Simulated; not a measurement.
TiOs: pressure against volume

TiOs, Pm-3m, a = 3.062 Å. The structure is a COD entry; whether it is the stable form wasn't checked. The program: PBEsol, PAW, 420 eV, Γ-centred 14×14×14 mesh on 2 atoms, Gaussian smearing 0.10 eV; no spin polarisation. Symmetry fixes shape and atoms, so the cell is only scaled; pressure is positive in compression.

```tsv
V (Å³/atom)	P (GPa)
13.494	?
13.925	8.67
14.355	0.00
14.786	-7.39
15.217	-13.71
```

Question: Take V0 = 14.355 Å³/atom, fit the third-order Birch–Murnaghan form to the other rows, and predict the missing pressure.

Answer: With the Eulerian strain f = ½[(V0/V)^(2/3) − 1] and y = P/[3f(1 + 2f)^(5/2)], the form is the line y = B0 + 1.5 B0 (B0′ − 4) f. Rows (f, y): 0.01024, 268.3; -0.00976, 265.1; -0.01907, 264.1. Means f = -0.006197, y = 265.83; Σ(Δf)² = 0.0004486, ΣΔfΔy = 0.06547; the slope is their ratio. y = 266.7 + 145.9 f GPa, so B0 = 266.7 GPa and B0′ = 4 + 2 × (145.9)/(3 × 266.7) = 4.36. At V = 13.494, f = 0.02105, y = 269.77 and P = 18.89 GPa. The run gave 18.81 GPa, so the fit is 0.08 GPa too high, a small miss on the scale of the series. The form still works here, 33 % of the fitted range beyond its end.

Spin–orbit coupling is left out, which can shift energies with elements as heavy as these.

Wall time of the runs with 2 atoms in the input, where recorded: PBEsol single point (4 runs), 3.8 to 5.2 s each on one thread of Arm Neoverse V1; PBEsol cell relaxation, 20 s on one thread of Intel Xeon Platinum 8259CL (Skylake/Cascade Lake). This isn't a like-for-like benchmark. The hosts were shared with other jobs. The program was a development build.
